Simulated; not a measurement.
Crystal: TaRu.

```
Ta Ru
1.0
     3.05300    0.00000    0.00000
     0.00000    3.05300    0.00000
     0.00000    0.00000    3.38900
Ta Ru
1 1
Cartesian
  1.5265 1.5265 1.6945
  0.0000 0.0000 0.0000
```

- Program: an electronic-structure code
- Task: relaxation of cell and atoms
- Functional: PBEsol
- Potentials or basis: built-in PAW
- Cutoff: 420 eV (not typed: the program's choice for these potentials)
- k mesh: 9 × 9 × 8
- Occupations: fermi-dirac, width 0.05 eV
- Spin: no spin polarisation

At the start: volume 15.79 Å³/atom.

Question: Where does the relaxation end?

Answer: It ends after 5 steps and the volume is 15.49 Å³/atom (-1.9 %); space group P4/mmm (No. 123, to 0.05 Å).

The path:
| step | energy change (eV) | largest force (eV/Å) | volume (Å³) |
| --- | --- | --- | --- |
| 1 | 0.0000 | 0.0000 | 31.59 |
| 2 | -0.0101 | 0.0000 | 31.03 |
| 3 | -0.0102 | 0.0000 | 30.99 |
| 4 | -0.0102 | 0.0000 | 30.99 |
| 5 | -0.0100 | 0.0000 | 30.99 |

Final structure:
```xyz
2
Lattice="3.0281 0.0000 0.0000 0.0000 3.0281 0.0000 0.0000 0.0000 3.3794" Properties=species:S:1:pos:R:3 pbc="T T T"
Ta    1.5141    1.5141    1.6897
Ru    0.0000    0.0000    0.0000
```

Caveat: the plane-wave basis is chosen anew once the cell has moved, so the energies of steps on either side of that aren't comparable; the PAW data sets come from PBE, with cores solved anew for the run's functional, which leaves a small shift of forces and pressure.

The PBEsol cell relaxation behind this (2 atoms in its input) needed 8.1 s of wall time on 2 threads of AMD EPYC 7R13 (Zen 3), with a peak memory of 0.4 GiB. Launch command: `dft run input.yaml --threads 2 --pin off --max-ram 5632MiB --backend cpu --events-out ev --progress --plain --runs-dir out`. The host was shared with other jobs. The program was a development build.
